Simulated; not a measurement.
**CsH under changes of volume**

One of the cells (32.401 Å³/atom); the others are scaled copies at fixed shape and fractional positions:

```xyz
2
Lattice="0.0000 3.1880 3.1880 3.1880 0.0000 3.1880 3.1880 3.1880 0.0000" Properties=species:S:1:pos:R:3 pbc="T T T"
Cs    0.0000    0.0000    0.0000
H     3.1880    3.1880    3.1880
```

* Program: an electronic-structure code
* Functional: PBEsol
* Potentials or basis: built-in PAW
* Cutoff: 420 eV (not typed: the program's choice for these potentials)
* k mesh: 7 × 7 × 7
* Occupations: fermi-dirac, width 0.05 eV
* Spin: no spin polarisation

```tsv
volume (Å³/atom)	energy over the lowest point (meV/atom)	pressure (GPa)	gap on the mesh (eV)
30.457	0.00	0.0	2.34
31.105	?	?	?
31.753	1.32	-0.4	2.39
32.401	3.10	-0.5	2.41
33.049	5.53	-0.7	2.43
33.697	8.55	-0.8	2.45
34.345	12.12	-0.9	2.46
```

Question: What does the run at 31.105 Å³/atom give?

Answer: Energy over the lowest point 0.26 meV/atom; pressure -0.2 GPa; gap on the mesh 2.36 eV.

Worked out: A Birch-Murnaghan fit of order 3 (a polynomial in V^(-2/3)) to the other rows has its minimum at 30.57 Å³/atom with B0 = V·E''(V) = 10.0 GPa and B' = 3.5. It gives 0.27 meV/atom at 31.105 Å³/atom, against the run's 0.26, and -dE/dV = -0.2 GPa, against -0.2. A straight line through the other rows of the gap, of slope 1.02 eV per unit of ln V (its deformation potential), gives 2.37 eV, against the run's 2.36.

Energies are extrapolated to zero smearing.

Caveats: odd divisions of the mesh miss points on the zone boundary, where band edges often lie, so the gap on the mesh can be too wide; spin-orbit coupling is left out, which moves the levels of the heavy elements; the PAW data sets come from PBE, with cores solved anew for the run's functional, which leaves a small shift of forces and pressure.

A mesh can miss the band edges.

Time and hardware: 7 timed runs behind this (PBEsol single point; inputs of 2 atoms) took 0.73 to 0.97 s of wall time each (median 0.88 s), on 2 threads of Arm Neoverse V1. Launch command: `dft run input.yaml --threads 2 --pin off --max-ram 5632MiB --backend cpu --events-out ev --progress --plain --runs-dir out`. The hosts were shared, so the times are rough. The program was a development build.
